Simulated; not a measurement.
Structure: PNO (Cc) from a database structure, at its r2SCAN minimum. Space group Cc (No. 9), monoclinic; conventional cell a = 6.554 Å, b = 6.571 Å, c = 4.619 Å, β = 130.8°, 12.55 Å³ an atom. P is surrounded by 2 N at 1.56 Å and 2 O at 1.60 Å; N is surrounded by 2 P at 1.56 Å; O is surrounded by 2 P at 1.60 Å.

```xyz
6
Lattice="3.2772 -3.2856 0.0041 3.2772 3.2856 0.0041 -3.0235 0.0000 3.4922" Properties=species:S:1:pos:R:3 pbc="T T T"
P     2.4269   -2.3661    0.0041
P     0.9152    2.3661    1.7502
N     2.9253   -1.1814    0.8834
N     1.4135    1.1814    2.6295
O     0.6366   -2.8858    2.6159
O     2.1483    2.8858    0.8698
```

5 runs of the program on this cell differ in the functional (and in the settings that go with it). Levels are in eV from each run's valence top; v1 is the last filled band, c1 the first empty one.

Run A, mean stress -2.4 GPa (compression positive):

| point | v5 | v3 | v1 | c1 | c2 | c3 |
| --- | --- | --- | --- | --- | --- | --- |
| Γ | -3.36 | -1.92 | -0.59 | 8.11 | 8.56 | 10.95 |
| A | -4.83 | -2.27 | -0.93 | 10.19 | 10.19 | 11.55 |
| I₂ | -4.48 | -1.73 | -1.05 | 9.71 | 9.71 | 11.32 |

Run B, mean stress +6.1 GPa (compression positive):

| point | v5 | v3 | v1 | c1 | c2 | c3 |
| --- | --- | --- | --- | --- | --- | --- |
| Γ | -2.93 | -1.79 | -0.52 | 5.17 | 5.55 | 7.73 |
| A | -4.23 | -2.06 | -0.82 | 7.10 | 7.10 | 8.33 |
| I₂ | -3.89 | -1.54 | -0.95 | 6.58 | 6.58 | 8.11 |

Run C, mean stress 0.0 GPa (compression positive):

| point | v5 | v3 | v1 | c1 | c2 | c3 |
| --- | --- | --- | --- | --- | --- | --- |
| Γ | -3.08 | -1.83 | -0.54 | 5.77 | 6.11 | 8.48 |
| A | -4.41 | -2.11 | -0.86 | 7.75 | 7.75 | 9.06 |
| I₂ | -4.07 | -1.59 | -0.98 | 7.27 | 7.27 | 8.84 |

Run D, mean stress -1.8 GPa (compression positive):

| point | v5 | v3 | v1 | c1 | c2 | c3 |
| --- | --- | --- | --- | --- | --- | --- |
| Γ | -2.98 | -1.83 | -0.54 | 4.98 | 5.37 | 7.52 |
| A | -4.30 | -2.08 | -0.85 | 6.91 | 6.91 | 8.14 |
| I₂ | -3.94 | -1.56 | -0.98 | 6.42 | 6.42 | 7.91 |

Run E, mean stress -0.7 GPa (compression positive):

| point | v5 | v3 | v1 | c1 | c2 | c3 |
| --- | --- | --- | --- | --- | --- | --- |
| Γ | -3.27 | -1.89 | -0.58 | 7.48 | 7.92 | 10.26 |
| A | -4.70 | -2.23 | -0.91 | 9.53 | 9.53 | 10.88 |
| I₂ | -4.36 | -1.69 | -1.03 | 9.04 | 9.04 | 10.64 |

**Question.** Match the runs to LDA, PBE, r2SCAN, DDH-PBE0, PBE0.

**Answer.** A is DDH-PBE0, B is PBE, C is r2SCAN, D is LDA, E is PBE0. In order of the gap: LDA 4.98, PBE 5.17, r2SCAN 5.77, PBE0 7.48, DDH-PBE0 8.11 eV. The stress vanishes for r2SCAN, which relaxed the cell.

(Simulation; spin polarisation is off.)

The program warns that its thresholds are loose for a hybrid's stress.

The meshes of the hybrids are coarse, so their gaps aren't converged to the digits shown.

Run times: 8 timed runs behind this (inputs of 6 atoms) took 5.4 to 64 s of wall time each (median 37 s), on 4 threads of Arm Neoverse V1. Among them: LDA single point, 5.4 s; PBE band structure, 6.6 s; r2SCAN single point, 11 s; PBE relaxation, 34 s; r2SCAN relaxation, 40 s; PBE0 single point, 42 s. Launch command: `dft run input.yaml --threads 4 --pin off --max-ram 5529MiB --backend cpu --events-out ev --progress --plain --runs-dir out`. Each time covers all that its run computed. The hosts were shared, so the times are rough. The program was a development build.
